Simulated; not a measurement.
A plane-wave DFT run (scalar-relativistic PAW potentials unless the input names others): input and command.

```yaml
crystal:
  lattice:
    - [2.1612495312, 1.2477979986, 6.2569878754]
    - [-2.1612495312, 1.2477979986, 6.2569878754]
    - [0.0, -2.4955959972, 6.2569878754]
  atoms:
    - { symbol: Ba, position: [0.0, 0.0, 0.0] }
    - { symbol: Sr, position: [0.5, 0.5, 0.5] }
    - { symbol: O, position: [0.755501, 0.755501, 0.755501] }
    - { symbol: O, position: [0.244499, 0.244499, 0.244499] }
basis:
  ecutwfc: 420
kpoints:
  mp_grid: { grid: [6, 6, 6] }
hamiltonian:
  xc: lda
scf:
  occupations: { method: fermi_dirac, width: 0.01 }
  convergence: { dr2_threshold: 1.0e-06 }
output:
  forces: true
  eigenvalues: true
  stress: true
```

```bash
dft run input.yaml --threads 1 --pin off --max-ram 1228MiB --backend cpu --events-out ev --progress --plain --runs-dir out
```

Abridged log:
```
Warning: scf.convergence.dr2_threshold = 1e-6 eV is looser than this run's default, which is 1e-7 eV or tighter. The error in the forces grows as the threshold's square root, so leave the key out unless less accurate forces are enough
Warning: output.stress: scf.convergence.dr2_threshold = 1e-6 eV is looser than the 4e-10 eV advised for a printed stress (1e-10 eV for each atom of the cell: 4). ...
Pseudopotentials: kind: paw
Pseudopotential: Ba, paw, valence charge 10, recommended cutoff 420 eV (normal)
Pseudopotential: Sr, paw, valence charge 10, recommended cutoff 420 eV (normal)
Pseudopotential: O, paw, valence charge 6, recommended cutoff 420 eV (normal)
Functional definition: SPW92
Crystal: 4 atoms, lattice volume = 101.243 Å³
Basis set: ecut = 420 eV, 1983 PW (Γ), FFT grids on a1−a3, a2−a3, a3
Bands: 20, of which v1, the nominal top of the filled ones, is band 16 counted from 1 (15 counted from 0)
Symmetry: 12 space group operations
Space group: R-3m (ITA 166), of the structure as read, at distance tolerance 4.7e-5 Å
k-points: 32 of 216
Initial density: superposition of atomic densities (neutral atoms: chi_scale 0, normalization atom), corrected by the library's trained network
Initial wavefunctions: pseudopotential atomic-orbital guess
Functional: x = slater, c = lda
SCF iter   1: F=—  HF=-10338.341051 eV  |F-HF|=—  |Δ(HF+E_count)|=         —  Δρ=1.47e-2  dr2=2.56e-1  ethr=1.77e-3  ⟨swp⟩=9.1  Hψ=4124  notcnv=0
SCF iter   2: F=—  HF=-10338.296689 eV  |F-HF|=—  |Δ(HF+E_count)|=   4.44e-2  Δρ=2.66e-3  dr2=6.61e-3  ethr=7.99e-4  ⟨swp⟩=2.4  Hψ=1180  notcnv=0
SCF iter   3: F=—  HF=-10338.295343 eV  |F-HF|=—  |Δ(HF+E_count)|=   1.35e-3  Δρ=1.15e-3  dr2=1.05e-3  ethr=2.07e-5  ⟨swp⟩=2.2  Hψ=912  notcnv=0
SCF iter   4: F=—  HF=-10338.295053 eV  |F-HF|=—  |Δ(HF+E_count)|=   2.90e-4  Δρ=1.11e-4  dr2=1.74e-5  ethr=3.29e-6  ⟨swp⟩=2.6  Hψ=944  notcnv=0
SCF iter   5: F=—  HF=-10338.295054 eV  |F-HF|=—  |Δ(HF+E_count)|=   3.21e-7  Δρ=2.48e-5  dr2=4.97e-7  ethr=5.43e-8  ⟨swp⟩=2.2  Hψ=1138  notcnv=0
SCF iter   6: F=-10338.295054 eV  HF=-10338.295054 eV  |F-HF|=1.91e-8  |Δ(HF+E_count)|=   3.39e-7  Δρ=5.16e-6  dr2=2.16e-8  ethr=1.55e-9  ⟨swp⟩=4.1  Hψ=3001  notcnv=0
SCF 1 converged in 6 iterations: F = -10338.295054 eV  dr2 = 2.16e-8
SCF converged after 6 iterations
Free energy (F): -10338.295054 eV
Harris-Foulkes:  -10338.295054 eV  (|F-HF|=1.91e-8)
Internal energy: -10338.295054 eV  (E = F + TS)
E sigma→0 (E₀):  -10338.295054 eV
Fermi energy:    6.144976 eV
--- Forces (eV/Å), atoms counted from 1 ---
  atom   1  Ba     0.00000000     0.00000000     0.00000000
  atom   2  Sr     0.00000000     0.00000000     0.00000000
  atom   3  O      0.00000000     0.00000000    -0.25909952
  atom   4  O      0.00000000     0.00000000     0.25909952
--- Stress (GPa, compression-positive) ---
      -17.601453       0.000000       0.000000
        0.000000     -17.601453       0.000000
        0.000000       0.000000      -9.295529
  P = ⅓ Tr σ = -14.8328 GPa (-148.328 kbar)
```

Apart from outputs and empty bands, the input differs from a reference run on usual settings in scf.occupations.method: "gaussian" → "fermi_dirac"; scf.occupations.width: 0.05 → 0.01; scf.convergence.dr2_threshold: not typed → 1e-06. The reference, at the same geometry (not necessarily relaxed), gave pressure -14.83 GPa, largest force 0.259 eV/Å, gap on the mesh 1.89 eV. This run converged in 6 SCF iterations (reference: 6) with an energy at zero smearing within 0.01 meV/atom of the reference's, pressure -14.83 GPa, largest force 0.259 eV/Å, gap on the mesh 1.89 eV.

The run took 4.1 s on 1 thread of Intel(R) Xeon(R) Platinum 8375C CPU @ 2.90GHz (Ice Lake), on a shared host, peak memory 0.41 GiB.